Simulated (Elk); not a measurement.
# HfS$_{2}$: Kohn–Sham core eigenvalues

```
Hf S
1.0
     3.63966    0.00000    0.00000
    -1.81983    3.15204    0.00000
     0.00000    0.00000    6.05556
Hf S
1 2
Direct
  0.00000 0.00000 0.00000
  0.66667 0.33333 0.76395
  0.33333 0.66667 0.23605
```

Atom numbers follow the list: Hf1, S2, S3.

Conventional cell: a = 3.640 Å, b = 3.640 Å, c = 6.056 Å, α = 90.00°, β = 90.00°, γ = 120.00°. Hf (atom 1) has 6 S at 2.54 Å as nearest neighbours. Around S (atom 2) lie 3 Hf at 2.54 Å.

The cell is the one relaxed in the Materials Project (mp-985829), not relaxed further here; entries there can be hypothetical.

Theory: DFT, PBE, all-electron APW+lo, Dirac cores, scalar-relativistic bands (Elk 11.2.3 with local patches).

Settings: a Γ-centred 9×9×5 k mesh, Fermi–Dirac smearing of 0.0272 eV, R·Kmax = 8 on the mean sphere radius, lmax = 10, no spin polarisation; local orbitals for empty d or f shells were added to the species files; no run of a second program bears this one out, and levels, gaps and moments can depend on Elk's basis and start.

Levels are Kohn–Sham eigenvalues in eV below the valence-band top. Cores are solved by the Dirac equation on point nuclei, without Breit or QED terms; the bands are scalar-relativistic. These are initial-state values: measured binding energies are usually larger (except deep s levels of the heaviest atoms), while splittings and shifts carry over better.

Hf1 (sphere radius 2.47 bohr, 69.51 e inside): 1s 65197.2, 2s 11138.9, 2p1/2 10637.2, 2p3/2 9445.2, 3s 2534.2, 3p1/2 2312.1, 3p3/2 2056.6, 3d3/2 1681.05, 3d5/2 1625.34, 4s 506.66, 4p1/2 415.67, 4p3/2 357.21, 4d3/2 207.80, 4d5/2 197.10
S2 (sphere radius 1.94 bohr, 13.75 e inside): 1s 2398.2, 2s 204.36, 2p1/2 149.97, 2p3/2 148.71

Problem. What are the spin–orbit splittings of the core shells of Hf1?

Solution. 2p 1192.0 eV, 3p 255.5 eV, 3d 55.7 eV, 4p 58.5 eV, 4d 10.7 eV.

Shifts from these values (positive: deeper below the valence-band top) under changes of the run:

```json
{"change": "volume scaled by 0.94", "Hf1 1s (eV)": "-0.25", "Hf1 4d5/2 (eV)": "-0.23", "S2 1s (eV)": "0.00", "S2 2p3/2 (eV)": "+0.03"}
{"change": "volume scaled by 0.98", "Hf1 1s (eV)": "-0.08", "Hf1 4d5/2 (eV)": "-0.08", "S2 1s (eV)": "0.00", "S2 2p3/2 (eV)": "+0.01"}
{"change": "volume scaled by 1.01", "Hf1 1s (eV)": "+0.04", "Hf1 4d5/2 (eV)": "+0.04", "S2 1s (eV)": "0.00", "S2 2p3/2 (eV)": "0.00"}
{"change": "volume scaled by 1.04", "Hf1 1s (eV)": "+0.16", "Hf1 4d5/2 (eV)": "+0.15", "S2 1s (eV)": "+0.01", "S2 2p3/2 (eV)": "-0.02"}
{"change": "volume scaled by 0.96", "Hf1 1s (eV)": "-0.17", "Hf1 4d5/2 (eV)": "-0.15", "S2 1s (eV)": "0.00", "S2 2p3/2 (eV)": "+0.02"}
{"change": "volume scaled by 0.99", "Hf1 1s (eV)": "-0.04", "Hf1 4d5/2 (eV)": "-0.04", "S2 1s (eV)": "0.00", "S2 2p3/2 (eV)": "0.00"}
{"change": "volume scaled by 1.02", "Hf1 1s (eV)": "+0.08", "Hf1 4d5/2 (eV)": "+0.07", "S2 1s (eV)": "0.00", "S2 2p3/2 (eV)": "-0.01"}
{"change": "volume scaled by 1.06", "Hf1 1s (eV)": "+0.24", "Hf1 4d5/2 (eV)": "+0.22", "S2 1s (eV)": "+0.01", "S2 2p3/2 (eV)": "-0.02"}
```

Timing: 9 timed runs behind this (inputs of 3 atoms) needed 67 s to 2.1 min of wall time each (median 82 s), on one thread of Intel Xeon 6975P-C (Granite Rapids) or Intel Xeon Platinum 8488C (Sapphire Rapids). Launch command: `OMP_NUM_THREADS=1 elk`. The hosts were shared, so the times are rough.
